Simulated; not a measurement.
**Point defect: P on a Si site in Si**

These are results of DFT PBE, scalar-relativistic, plane waves, PAW, not measurements. Run with 420 eV cutoff, 2×2×2 k-mesh, shifted by half a step, Gaussian smearing of 0.02 eV, collinear spin in charge 0 alone.

Host crystal, relaxed:

```
CELL_PARAMETERS angstrom
3.85128 0.00000 0.00000
-1.92564 3.33531 0.00000
0.00000 0.00000 6.36502
ATOMIC_POSITIONS crystal
Si 0.33333 0.66667 0.06293
Si 0.66667 0.33333 0.56293
Si 0.33333 0.66667 0.43707
Si 0.66667 0.33333 0.93707
```

Supercell of 36 atoms, rows in host cell vectors: -1 1 -1; 2 1 -1; -1 -2 -1. Atoms relax at the host's cell from a start displaced at random by 0.05 Å near the defect, so other minima may exist. The cell is small, so energies carry finite-size errors of tenths of an eV. The host's Kohn–Sham gap is 0.45 eV.

Defect: P on a Si site, charge -1.

Command:

```bash
dft run input.yaml --threads 4 --pin off --max-ram 10240MiB --backend cpu --events-out ev --progress --plain --runs-dir out
```

The input:

```yaml
crystal:
  lattice:
    - [-5.7769209609, 3.3353068718, -6.3650226989]
    - [5.7769209608, 3.3353068719, -6.3650226989]
    - [1.0e-10, -6.6706137437, -6.3650226989]
  atoms:
    - { symbol: P, position: [0.4252697554, 0.0900369131, 0.4233997137] }
    - { symbol: Si, position: [0.7576897125, 0.0887671361, 0.0896055224] }
    - { symbol: Si, position: [0.0902865461, 0.4240509411, 0.4217173693] }
    - { symbol: Si, position: [0.7577477594, 0.7565832675, 0.4217187661] }
    - { symbol: Si, position: [0.4224600581, 0.4239975292, 0.0896033047] }
    - { symbol: Si, position: [0.0903013672, 0.0887923091, 0.756946842] }
    - { symbol: Si, position: [0.7564259319, 0.4227253478, 0.7556930302] }
    - { symbol: Si, position: [0.0911464513, 0.7574538864, 0.0903632455] }
    - { symbol: Si, position: [0.4224922925, 0.7565952079, 0.7569521866] }
    - { symbol: Si, position: [0.0360013719, 0.0366988467, 0.369668915] }
    - { symbol: Si, position: [0.3703835888, 0.0366874389, 0.0352501264] }
    - { symbol: Si, position: [0.7004188773, 0.3667231035, 0.3669364814] }
    - { symbol: Si, position: [0.3703948758, 0.7022982586, 0.3696670796] }
    - { symbol: Si, position: [0.0344676005, 0.3682842613, 0.033748192] }
    - { symbol: Si, position: [0.7004243287, 0.0339299862, 0.6996955501] }
    - { symbol: Si, position: [0.3676367917, 0.3667189068, 0.6996946767] }
    - { symbol: Si, position: [0.7019786211, 0.7007724225, 0.0337461184] }
    - { symbol: Si, position: [0.0344740359, 0.7007692379, 0.7012454825] }
    - { symbol: Si, position: [0.2997900972, 0.9673899545, 0.2970319424] }
    - { symbol: Si, position: [0.6331489256, 0.9646964744, 0.9638944563] }
    - { symbol: Si, position: [0.9645997634, 0.2994602493, 0.2976863885] }
    - { symbol: Si, position: [0.6331572478, 0.630899108, 0.2976825408] }
    - { symbol: Si, position: [0.2983934973, 0.2994527822, 0.9638951866] }
    - { symbol: Si, position: [0.9645930116, 0.9646933137, 0.632436357] }
    - { symbol: Si, position: [0.631468135, 0.2977596779, 0.6307667994] }
    - { symbol: Si, position: [0.9662156535, 0.6325200254, 0.9654931457] }
    - { symbol: Si, position: [0.298400183, 0.6308875792, 0.6324347333] }
    - { symbol: Si, position: [0.9121733923, 0.9104505634, 0.2433998524] }
    - { symbol: Si, position: [0.2441663493, 0.9104668514, 0.9113488379] }
    - { symbol: Si, position: [0.5738057585, 0.2428523371, 0.2415258445] }
    - { symbol: Si, position: [0.2441417563, 0.5784816641, 0.2433943937] }
    - { symbol: Si, position: [0.9097572086, 0.2438932108, 0.90902955] }
    - { symbol: Si, position: [0.578586757, 0.9066846103, 0.5725023426] }
    - { symbol: Si, position: [0.2441115816, 0.242152919, 0.575587159] }
    - { symbol: Si, position: [0.5775903555, 0.5760560188, 0.9090306079] }
    - { symbol: Si, position: [0.9097634545, 0.5760656217, 0.5768465161] }
  host:
    lattice:
      - [3.8512806406, 0.0, 0.0]
      - [-1.9256403203, 3.3353068718, 0.0]
      - [0.0, 0.0, 6.3650226989]
    atoms:
      - { symbol: Si, position: [0.3333333333, 0.6666666667, 0.0629309398] }
      - { symbol: Si, position: [0.6666666667, 0.3333333333, 0.5629309398] }
      - { symbol: Si, position: [0.3333333333, 0.6666666667, 0.4370690602] }
      - { symbol: Si, position: [0.6666666667, 0.3333333333, 0.9370690602] }
total_charge: -1
basis:
  ecutwfc: 420
  xc_grid: 2
kpoints:
  mp_grid: { grid: [2, 2, 2], shift: [0.5, 0.5, 0.5] }
hamiltonian:
  xc: pbe
scf:
  occupations: { method: gaussian, width: 0.02 }
output:
  forces: true
  stress: false
  eigenvalues: true
  charged_corrections:
    defect_position: [0.42346746, 0.09013413, 0.42346746]
    epsilon: [[12.6179, 0.0, 0.0], [0.0, 12.6179, 0.0], [0.0, 0.0, 13.7067]]
relax:
  adjacent_minimum: "off"
  f_tol: 0.025
  max_steps: 45
```

From the output:

```
Warning: RAYON_NUM_THREADS=4 ignored (pool sized by the plan → 4); use --threads N
Crystal: 36 atoms, lattice volume = 735.840 Å³
Basis set: ecut = 420 eV, 14403 PW (Γ), exchange–correlation on 128×128×128 points (8 copies of the dense FFT grid, shifted against one another)
Bands: 109, of which v1, the nominal top of the filled ones, is band 73 counted from 1 (72 counted from 0)
Symmetry: 1 space group operations
Space group: P1 (ITA 1), of the structure as read, at distance tolerance 9.0e-5 Å
k-points: 4 of 8 (time reversal used)
relax step   1: F+E_penalty+E_count = -23001.28056347 eV  Δ(F+E_penalty+E_count) = +0.000e0 eV  max|allowed force component| = 3.862e-1 eV/Å  Δτ_max = 0.0000 Å
relax step   2: F+E_penalty+E_count = -23001.30267461 eV  Δ(F+E_penalty+E_count) = -2.211e-2 eV  max|allowed force component| = 9.119e-2 eV/Å  Δτ_max = 0.0295 Å
relax step   3: F+E_penalty+E_count = -23001.30463237 eV  Δ(F+E_penalty+E_count) = -1.958e-3 eV  max|allowed force component| = 9.671e-3 eV/Å  Δτ_max = 0.0095 Å
SCF converged after 5 iterations
Free energy (F): -23001.304632 eV
E sigma→0 (E₀):  -23001.304632 eV
Fermi energy:    6.883383 eV
```

The relaxation gained 0.02 eV in 3 steps. Time: 22 s on 4 threads of Oxide Virtual Turin-like Processor (Zen 5) (shared host), peak memory 1.8 GiB.